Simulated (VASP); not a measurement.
# ZrS: energy along a vibration (SMASS = -2)

ZrS, R3m (no. 160), 2 atoms in the cell. LDA, energy along a line of displacements; PAW potentials Zr_sv, S (LDA set).

Space group without the displacement: Fm-3m (no. 225); Mode: optical mode at Gamma along [111]; Step along the mode (Å): 0.01.

## Input

INCAR:
```
  GGA = CA
  PREC = Accurate
  ENCUT = 390
  EDIFF = 1E-7
  ALGO = Normal
  LREAL = False
  LASPH = True
  ISMEAR = 1
  SIGMA = 0.1
  ISYM = 0
  LWAVE = False
  LCHARG = False
  IBRION = 0
  SMASS = -2
  POTIM = 1
  NSW = 9
  NELMIN = 4
  IWAVPR = 11
  KPAR = 2
```

KPOINTS:
```
Automatic mesh
0
Gamma
  13 13 13
  0 0 0
```

POSCAR:
```
ZrS
1.0
    0.0000000000      2.6250000000      2.6250000000
    2.6250000000      0.0000000000      2.6250000000
    2.6250000000      2.6250000000      0.0000000000
Zr S
1 1
Direct
   -0.0011439232     -0.0011439232     -0.0011439232
    0.5032549360      0.5032549360      0.5032549360

    0.0015013992   0.0015013992   0.0015013992
   -0.0042721035  -0.0042721035  -0.0042721035
```

Commands:
```
cat potpaw_LDA.64/Zr_sv/POTCAR potpaw_LDA.64/S/POTCAR > POTCAR
mpirun -np 2 vasp_std > vasp.out
```

## Result

- Harmonic frequency (THz, negative if unstable): 6.92
- Force constant (eV/Å²): 4.64
- Cubic term (eV/Å³): 0.0
- Quartic term (eV/Å⁴): -8

Energy along the mode:

| Displacement (Å) | Energy (meV) |
|---|---|
| -0.040 | 3.694 |
| -0.030 | 2.083 |
| -0.020 | 0.927 |
| -0.010 | 0.232 |
| 0.000 | 0.000 |
| 0.010 | 0.232 |
| 0.020 | 0.927 |
| 0.030 | 2.083 |
| 0.040 | 3.694 |

OSZICAR:
```
N       E                     dE             d eps       ncg     rms          rms(c)
DAV:   1     0.103775069105E+03    0.10378E+03   -0.83102E+03 28675   0.109E+03
DAV:   2    -0.128886359450E+02   -0.11666E+03   -0.11328E+03 34765   0.292E+02
DAV:   3    -0.178776142142E+02   -0.49890E+01   -0.49272E+01 43865   0.547E+01
DAV:   4    -0.180276517984E+02   -0.15004E+00   -0.14950E+00 37528   0.877E+00
DAV:   5    -0.180315576428E+02   -0.39058E-02   -0.36199E-02 42530   0.115E+00    0.150E+01
DAV:   6    -0.171416888027E+02    0.88987E+00   -0.27034E+00 33967   0.117E+01    0.714E+00
DAV:   7    -0.171039520099E+02    0.37737E-01   -0.23822E-01 46729   0.342E+00    0.274E+00
DAV:   8    -0.170966956111E+02    0.72564E-02   -0.21983E-02 34054   0.119E+00    0.389E-01
DAV:   9    -0.170963513186E+02    0.34429E-03   -0.25385E-03 37298   0.352E-01    0.153E-01
DAV:  10    -0.170963331071E+02    0.18211E-04   -0.24002E-04 39251   0.162E-01    0.615E-02
DAV:  11    -0.170963335414E+02   -0.43431E-06   -0.28528E-05 36326   0.428E-02    0.230E-02
DAV:  12    -0.170963331483E+02    0.39306E-06   -0.18500E-06 34154   0.134E-02    0.177E-03
[... left out ...]
[... last step whole ...]
       N       E                     dE             d eps       ncg     rms          rms(c)
DAV:   1    -0.170961537285E+02    0.17902E-02   -0.86944E-02 30894   0.258E+00    0.988E-02
DAV:   2    -0.170963538699E+02   -0.20014E-03   -0.24208E-03 36109   0.454E-01    0.326E-02
DAV:   3    -0.170963370879E+02    0.16782E-04   -0.32165E-05 34675   0.442E-02    0.186E-02
DAV:   4    -0.170963331911E+02    0.38968E-05   -0.23160E-05 35273   0.295E-02    0.518E-03
DAV:   5    -0.170963332810E+02   -0.89928E-07   -0.39103E-06 32749   0.141E-02    0.551E-03
DAV:   6    -0.170963331561E+02    0.12487E-06   -0.55104E-07 31199   0.555E-03    0.323E-03
DAV:   7    -0.170963331514E+02    0.47323E-08   -0.24161E-08 15542   0.139E-03
      9 T=   951. E= -.16973381E+02 F= -.17096333E+02 E0= -.17096501E+02  EK= 0.12295E+00 SP= 0.00E+00 SK= 0.00E+00
```

VASP 6.6.1 took 324 s on 2 cores (Intel Xeon Platinum 8375C @ 2.90GHz (Ice Lake)), a shared host.
